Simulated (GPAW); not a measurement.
# SiC (Moissanite 3C) (F-43m) in GPAW: further runs

Aim: see how the results for SiC (Moissanite 3C) move with the level of theory and the settings. Levels: LDA, GLLB-SC, PBE. Tasks: equation of state, single point, eps q, G0W0 quasiparticle levels.

All numbers are computed with GPAW 26.7.0; they aren't measurements. Logs are shortened: lines on timing, memory, paths and dates and some standing lists are left out, and cuts for length are marked. The log counts tension as positive stress, the text compression.

**What was measured.**

From “Insight into the structural, elastic and electronic properties of a new orthorhombic 6O-SiC polytype”, 2020, pmc:7200658, for a bulk crystal of SiC: band gap 2.4 eV (indirect).

The runs below are set against these values where they give the same quantity.

## Step 1: The crystal as given

Symmetry: F-43m, No. 216, cubic system. The conventional cell has a = 4.358 Å, b = 4.358 Å, c = 4.358 Å, α = 90.00°, β = 90.00°, γ = 90.00°. Si (site symmetry -43m) has 4 C at 1.89 Å as nearest neighbours. C (site symmetry -43m) is surrounded by 4 Si at 1.89 Å.

## Step 2: Equation of state, LDA

run.py reads:

```python
import spglib
from ase import Atoms
from ase.eos import EquationOfState
from ase.io import Trajectory, read
from ase.units import GPa
from gpaw import GPAW, PW

atoms = read('SiC.cif')
cell, positions, numbers = spglib.find_primitive(
    (atoms.cell[:], atoms.get_scaled_positions(), atoms.numbers), symprec=1e-4)
atoms = Atoms(numbers, cell=cell, scaled_positions=positions, pbc=True)

traj = Trajectory('eos.traj', 'w')
volumes, energies = [], []
for x in [0.94, 0.96, 0.98, 1.0, 1.02, 1.04, 1.06]:
    a = atoms.copy()
    a.set_cell(atoms.cell * x**(1 / 3), scale_atoms=True)
    calc = GPAW(mode=PW(1600),
                xc='LDA',
                kpts={'size': (10, 10, 10), 'gamma': True},
                occupations={'name': 'fermi-dirac', 'width': 0.05},
                setups='hgh',
                nbands=-7,
                convergence={'density': 1e-05, 'energy': 1e-05},
                maxiter=150,
                txt=f'eos-{x:.2f}.txt')
    a.calc = calc
    energies.append(a.get_potential_energy(force_consistent=True))
    volumes.append(a.get_volume())
    p = -a.get_stress()[:3].mean() / GPa
    calc.write(f'eos-{x:.2f}.gpw')
    traj.write(a)
    print(f'{x:.2f} {volumes[-1]:10.4f} A^3 {energies[-1]:14.6f} eV {p:9.3f} GPa', flush=True)

v0, e0, B = EquationOfState(volumes, energies, eos='birchmurnaghan').fit()
print(f'V0 = {v0:.4f} A^3, E0 = {e0:.6f} eV, B0 = {B / GPa:.2f} GPa')
```

SiC.cif reads:

```cif
data_SiC
_cell_length_a 4.35800000
_cell_length_b 4.35800000
_cell_length_c 4.35800000
_cell_angle_alpha 90.00000000
_cell_angle_beta 90.00000000
_cell_angle_gamma 90.00000000
_space_group_name_H-M_alt 'F-43m'
_space_group_name_Hall 'F -4 2 3'
_space_group_IT_number 216
loop_
_space_group_symop_operation_xyz
'x,y,z'
'y,-x,-z'
'-x,-y,z'
'-y,x,-z'
'x,-y,-z'
'y,x,z'
'-x,y,-z'
'-y,-x,z'
'z,x,y'
'-z,y,-x'
'z,-x,-y'
'-z,-y,x'
'-z,x,-y'
'z,y,x'
'-z,-x,y'
'z,-y,-x'
'y,z,x'
'-x,-z,y'
'-y,z,-x'
'x,-z,-y'
'-y,-z,x'
'x,z,y'
'y,-z,-x'
'-x,z,-y'
'x,y+1/2,z+1/2'
'y,-x+1/2,-z+1/2'
'-x,-y+1/2,z+1/2'
'-y,x+1/2,-z+1/2'
'x,-y+1/2,-z+1/2'
'y,x+1/2,z+1/2'
'-x,y+1/2,-z+1/2'
'-y,-x+1/2,z+1/2'
'z,x+1/2,y+1/2'
'-z,y+1/2,-x+1/2'
'z,-x+1/2,-y+1/2'
'-z,-y+1/2,x+1/2'
'-z,x+1/2,-y+1/2'
'z,y+1/2,x+1/2'
'-z,-x+1/2,y+1/2'
'z,-y+1/2,-x+1/2'
'y,z+1/2,x+1/2'
'-x,-z+1/2,y+1/2'
'-y,z+1/2,-x+1/2'
'x,-z+1/2,-y+1/2'
'-y,-z+1/2,x+1/2'
'x,z+1/2,y+1/2'
'y,-z+1/2,-x+1/2'
'-x,z+1/2,-y+1/2'
'x+1/2,y,z+1/2'
'y+1/2,-x,-z+1/2'
'-x+1/2,-y,z+1/2'
'-y+1/2,x,-z+1/2'
'x+1/2,-y,-z+1/2'
'y+1/2,x,z+1/2'
'-x+1/2,y,-z+1/2'
'-y+1/2,-x,z+1/2'
'z+1/2,x,y+1/2'
'-z+1/2,y,-x+1/2'
'z+1/2,-x,-y+1/2'
'-z+1/2,-y,x+1/2'
'-z+1/2,x,-y+1/2'
'z+1/2,y,x+1/2'
'-z+1/2,-x,y+1/2'
'z+1/2,-y,-x+1/2'
'y+1/2,z,x+1/2'
'-x+1/2,-z,y+1/2'
'-y+1/2,z,-x+1/2'
'x+1/2,-z,-y+1/2'
'-y+1/2,-z,x+1/2'
'x+1/2,z,y+1/2'
'y+1/2,-z,-x+1/2'
'-x+1/2,z,-y+1/2'
'x+1/2,y+1/2,z'
'y+1/2,-x+1/2,-z'
'-x+1/2,-y+1/2,z'
'-y+1/2,x+1/2,-z'
'x+1/2,-y+1/2,-z'
'y+1/2,x+1/2,z'
'-x+1/2,y+1/2,-z'
'-y+1/2,-x+1/2,z'
'z+1/2,x+1/2,y'
'-z+1/2,y+1/2,-x'
'z+1/2,-x+1/2,-y'
'-z+1/2,-y+1/2,x'
'-z+1/2,x+1/2,-y'
'z+1/2,y+1/2,x'
'-z+1/2,-x+1/2,y'
'z+1/2,-y+1/2,-x'
'y+1/2,z+1/2,x'
'-x+1/2,-z+1/2,y'
'-y+1/2,z+1/2,-x'
'x+1/2,-z+1/2,-y'
'-y+1/2,-z+1/2,x'
'x+1/2,z+1/2,y'
'y+1/2,-z+1/2,-x'
'-x+1/2,z+1/2,-y'
loop_
_atom_site_label
_atom_site_type_symbol
_atom_site_symmetry_multiplicity
_atom_site_Wyckoff_symbol
_atom_site_fract_x
_atom_site_fract_y
_atom_site_fract_z
_atom_site_occupancy
Si1 Si 4 a 0.0000000000 0.0000000000 0.0000000000 1
C1 C 4 c 0.2500000000 0.2500000000 0.2500000000 1
```

Potentials or basis: HGH pseudopotentials, pw.

Command:

```bash
$ OMP_NUM_THREADS=1 python run.py
```

Standard output:

```text
__  _  _
 | _ |_)|_||  |
 |__||  | ||/\| - 26.7.0

Input parameters:
  mode=PW(ecut=1600.0),
  convergence={'density': 1e-05, 'energy': 1e-05},
  kpts=MonkhorstPack(size=(10, 10, 10), gamma=True),
  maxiter=150,
  nbands=-7,
  occupations=Occupations(name='fermi-dirac', width=0.05),
  setups={'default': 'hgh'},
  xc=XC(name='LDA')

Diagonalizing LCAO Hamiltonian
Converting LCAO to pw mode

          C
       Si

Atoms  # Å, Bohr magnetons
|   | symbol |        x |        y |        z |    initial magnetic moments |
|---|--------|----------|----------|----------|-----------------------------|
| 0 |     Si | 0.000000 | 0.000000 | 0.000000 | ( 0.0000,  0.0000,  0.0000) |
| 1 |      C | 1.067259 | 1.067259 | 1.067259 | ( 0.0000,  0.0000,  0.0000) |

Unit cell  # Å
| periodic |        x |        y |        z |  lengths |    angles |
|----------|----------|----------|----------|----------|-----------|
|      yes | 0.000000 | 2.134518 | 2.134518 | 3.018664 | 60.000000 |
|      yes | 2.134518 | 0.000000 | 2.134518 | 3.018664 | 60.000000 |
|      yes | 2.134518 | 2.134518 | 0.000000 | 3.018664 | 60.000000 |

Number of symmetries: 24
Symmetry operations  # r_c * U_cc + t_c -> r_c
|    | kind |            matrix            |
|----|------|------------------------------|
|  0 |  E   |  1, 0, 0,  0, 1, 0,  0, 0, 1 |
|  1 |  σ   |  1, 0, 0,  0, 0, 1,  0, 1, 0 |
|  2 |  σ   |  1, 0,-1,  0, 1,-1,  0, 0,-1 |
|  3 |  C3  |  1, 0,-1,  0, 0,-1,  0, 1,-1 |
|  4 |  C3  |  1,-1, 0,  0,-1, 1,  0,-1, 0 |
|  5 |  σ   |  1,-1, 0,  0,-1, 0,  0,-1, 1 |
|  6 |  σ   |  0, 1, 0,  1, 0, 0,  0, 0, 1 |
|  7 |  C3  |  0, 1, 0,  0, 0, 1,  1, 0, 0 |
|  8 |  C2  |  0, 1,-1,  1, 0,-1,  0, 0,-1 |
|  9 |  S4  |  0, 1,-1,  0, 0,-1,  1, 0,-1 |
| 10 |  C3  |  0, 0, 1,  1, 0, 0,  0, 1, 0 |
| 11 |  σ   |  0, 0, 1,  0, 1, 0,  1, 0, 0 |
| 12 |  S4  |  0, 0,-1,  1, 0,-1,  0, 1,-1 |
| 13 |  C3  |  0, 0,-1,  0, 1,-1,  1, 0,-1 |
| 14 |  S4  |  0,-1, 1,  1,-1, 0,  0,-1, 0 |
| 15 |  C2  |  0,-1, 1,  0,-1, 0,  1,-1, 0 |
| 16 |  C3  |  0,-1, 0,  1,-1, 0,  0,-1, 1 |
| 17 |  S4  |  0,-1, 0,  0,-1, 1,  1,-1, 0 |
| 18 |  S4  | -1, 1, 0, -1, 0, 1, -1, 0, 0 |
| 19 |  C3  | -1, 1, 0, -1, 0, 0, -1, 0, 1 |
| 20 |  C3  | -1, 0, 1, -1, 1, 0, -1, 0, 0 |
| 21 |  S4  | -1, 0, 1, -1, 0, 0, -1, 1, 0 |
| 22 |  σ   | -1, 0, 0, -1, 1, 0, -1, 0, 1 |
| 23 |  C2  | -1, 0, 0, -1, 0, 1, -1, 1, 0 |

BZ-sampling:
  Number of BZ points: 1000
  Number of IBZ points: 47

  Monkhorst-Pack size: [10, 10, 10]
  Monkhorst-Pack shift: [0.05, 0.05, 0.05]

K-points  # in reciprocal-cell coordinates
|     |                                coordinates |     weight |
|-----|--------------------------------------------|------------|
|   0 | (  0.00000000,   0.00000000,   0.00000000) | 0.00100000 |
|   1 | (  0.10000000,   0.10000000,   0.00000000) | 0.00600000 |
|   2 | (  0.10000000,   0.10000000,   0.10000000) | 0.00800000 |
|   3 | (  0.20000000,   0.10000000,   0.10000000) | 0.01200000 |
|   4 | (  0.20000000,   0.20000000,   0.00000000) | 0.00600000 |
|   5 | (  0.20000000,   0.20000000,   0.10000000) | 0.02400000 |
|   6 | (  0.20000000,   0.20000000,   0.20000000) | 0.00800000 |
|   7 | (  0.30000000,   0.20000000,   0.10000000) | 0.02400000 |
|   8 | (  0.30000000,   0.20000000,   0.20000000) | 0.02400000 |
|   9 | (  0.30000000,   0.30000000,   0.00000000) | 0.00600000 |
| ... |                                            |            |
|  46 | (  0.50000000,   0.50000000,   0.50000000) | 0.00400000 |

Plane wave coefficients: 2842
Cutoff: 1600.0 eV

Spin-components: 1 (collinear spins)
Bands:           11
Projectors:      6
Spin-degeneracy: 2
Datatype:        complex128

Density:
  Valence electrons: 8.0
  Components: 1
  Grid points: [28 28 28]
  Charge: 0.0  # |e|

Potential:
  Grid points: [28 28 28]

species:
  HGH setup for Si
      Valence Z=4, rloc=0.44000
      Local part coeffs: -7.33610
      Projectors:
          l=0, rc=0.42274
          l=1, rc=0.48428
      Diagonal coefficients of nonlocal parts:
          l=0:  5.90693,  3.25820
          l=1:  2.72701,  0.00000

    LCAO basis set for Si:
      Name: atompaw.sz
      This basis set was not loaded from a file
      Number of radial functions: 2
      Number of spherical harmonics: 4
        l=0, rc=8.9500 Bohr: 1s e=-0.397 f=2.000
        l=1, rc=8.9500 Bohr: 1p e=-0.150 f=2.000
      Number of RI-basis functions 0

  HGH setup for C
      Valence Z=4, rloc=0.34883
      Local part coeffs: -8.51377, 1.22843
      Projectors:
          l=0, rc=0.30455
          l=1, rc=0.23268
      Diagonal coefficients of nonlocal parts:
          l=0:  9.52284
          l=1:  0.00000

    LCAO basis set for C:
      Name: atompaw.sz
      This basis set was not loaded from a file
      Number of radial functions: 2
      Number of spherical harmonics: 4
        l=0, rc=8.9500 Bohr: 1s e=-0.501 f=2.000
        l=1, rc=8.9500 Bohr: 1p e=-0.199 f=2.000
      Number of RI-basis functions 0

Reference energy: 0.000000  # eV

eigensolver:
  PPCG
  Converge bands: occupied
  niter=2

density mixing:
  MSR1-Mixer
  Pratt-step length: 0.05
  Maximum mixing coefficient: 0.75
  Old densities: 10
  SVD Regularization: 0.005
  Good broyden scale: 1.0
  Trust region scale: 1.0
  Backstep threshold: 4.0
  History deletion threshold: 6.0
  Fourier metric: weight=20.0, sigma=0.015

occupation numbers:
  Fermi-Dirac:
    width: 0.0500  # eV

poisson solver:
  ecut: 12800.0  # eV

xc functional:
  name: None

convergence criteria:
- Maximum integral of absolute [dens]ity change: 1e-05 electrons / valence electron
- Maximum [total energy] change in last 3 cyles: 1e-05 eV / valence electron
- Maximum integral of absolute [eigenst]ate change: 4e-08 eV^2 / valence electron
maximum number of iterations: 150

SCF iterations
|iter     | |      energy | eigst |  dens |
|---------|-|-------------|-------|-------|
|iter:   1| | -266.325190 | +0.49 |       |
|iter:   2| | -265.899725 | -1.04 | -0.54 |
|iter:   3| | -264.258051 | -0.49 | -0.59 |
|iter:   4| | -264.243883 | -2.33 | -1.30 |
|iter:   5| | -264.241467 | -3.60 | -1.67 |
|iter:   6| | -264.241459 | -5.20 | -2.74 |
|iter:   7| | -264.241459c| -6.46 | -3.31 |
|iter:   8| | -264.241459c| -7.91c| -4.31 |
|iter:   9| | -264.241459c| -8.66c| -4.95 |
|iter:  10| | -264.241459c| -9.31c| -6.25c|

Converged in 10 steps
Energy contributions relative to reference atoms: (reference = 0.000000)

Energy contributions:
  Kinetic:         202.777882
  Coulomb:        -357.953705
  Zero:            -25.439129
  External:          0.000000
  Xc:              -83.626507
  Entropy:          -0.000000
  Spinorbit:         0.000000
  ----------------------------
  Free energy:    -264.241459
  Extrapolated:   -264.241459

dipole moment: (-9.894442, -9.894442, -9.894442)  # |e|*Ang

Fermi level: 9.048
Eigenvalues  # (at kpt = [0.000, 0.000, 0.000])
| band index |      eig [eV] | occ [0-2] |
|------------|---------------|-----------|
|          0 |        -7.443 |     2.000 |
|          1 |         8.382 |     2.000 |
|          2 |         8.382 |     2.000 |
|          3 |         8.382 |     2.000 |
|          4 |        15.384 |     0.000 |
|          5 |        15.996 |     0.000 |
|          6 |        15.996 |     0.000 |
|          7 |        15.996 |     0.000 |
|          8 |        23.238 |     0.000 |
|          9 |        23.247 |     0.000 |
|         10 |        25.209 |     0.000 |

Gap: 1.292 eV
Transition (v -> c):
  (s=0, k=0, n=3, [0.00, 0.00, 0.00]) -> (s=0, k=41, n=4, [0.50, 0.50, 0.00])
Direct/indirect transitions are different
Direct gap: 4.610 eV
Transition at: (s=0, k=41, n=3, [0.50, 0.50, 0.00])

Stress tensor  # eV/Ang^3
|         x |         y |         z |
|-----------|-----------|-----------|
| -0.042875 | -0.000000 | -0.000000 |
| -0.000000 | -0.042875 |  0.000000 |
| -0.000000 |  0.000000 | -0.042875 |

# Writing to eos-0.94.gpw (mode='')
```

Run time: 2.9 min. Hardware: 1 thread of Intel Xeon Platinum 8375C at 2.90GHz (Ice Lake), shared host; peak memory 0.3 GiB.

Results:

```
Equilibrium volume                      : 10.03 Å³/atom
Bulk modulus                            : 228 GPa
Pressure derivative of the bulk modulus : 3.9
```

Energy against volume, from the lowest point:
```csv
volume (Å³/atom),energy (meV/atom)
9.725,6.11
9.932,0.00
10.139,0.25
10.346,6.25
10.553,17.46
10.760,33.39
10.967,53.56
```

Caveat: HGH potentials are hard and often keep d shells in the core, so these values are rough.

## Step 3: Single point, GLLB-SC

run.py reads:

```python
from ase.dft.bandgap import bandgap
from ase.io import read, write
from gpaw import GPAW, PW

atoms = read('POSCAR')

calc = GPAW(mode=PW(600),
            xc='GLLBSC',
            kpts={'size': (8, 8, 8), 'gamma': True},
            occupations={'name': 'fermi-dirac', 'width': 0.01},
            nbands=11,
            convergence={'density': 1e-05, 'energy': 1e-05},
            maxiter=150,
            txt='gpaw.txt')
atoms.calc = calc
energy = atoms.get_potential_energy()
calc.write('gs.gpw')
write('result.traj', atoms)
print('Fermi level:', round(calc.get_fermi_level(), 4), 'eV')
print(f'Gap: {bandgap(calc)[0]:.4f} eV, direct: {bandgap(calc, direct=True)[0]:.4f} eV')
```

POSCAR reads:

```
SiC
1.0
    0.0000000000      2.1790000000      2.1790000000
    2.1790000000      0.0000000000      2.1790000000
    2.1790000000      2.1790000000      0.0000000000
Si C
1 1
Direct
    0.0000000000      0.0000000000      0.0000000000
    0.7500000000      0.7500000000      0.7500000000
```

Potentials or basis: the program's PAW data sets (release 1.2.1) made for this functional, pw.

Command:

```bash
$ OMP_NUM_THREADS=1 python run.py
```

Wall time 7.7 s (1 thread of Arm Neoverse V2, shared host); peak memory 0.13 GiB.

Results (log left out):

* Band gap on the k mesh, Kohn-Sham part alone: 1.79 eV, indirect (least direct gap 4.88 eV)

Levels at points of the mesh, in eV from the valence-band top:
| k point | band 2 | band 3 | band 4 | band 5 | band 6 | band 7 |
| --- | --- | --- | --- | --- | --- | --- |
| (0.00, 0.00, 0.00) | 0.00 | 0.00 | 0.00 | 6.33 | 7.91 | 7.91 |
| (0.50, 0.50, 0.00) | -7.50 | -3.09 | -3.09 | 1.79 | 4.83 | 14.76 |
| (0.50, 0.50, 0.50) | -8.29 | -1.02 | -1.02 | 5.84 | 7.77 | 7.77 |

Caveat: a model potential gives levels but no total energy.

(Continued in part 2 of 2.)
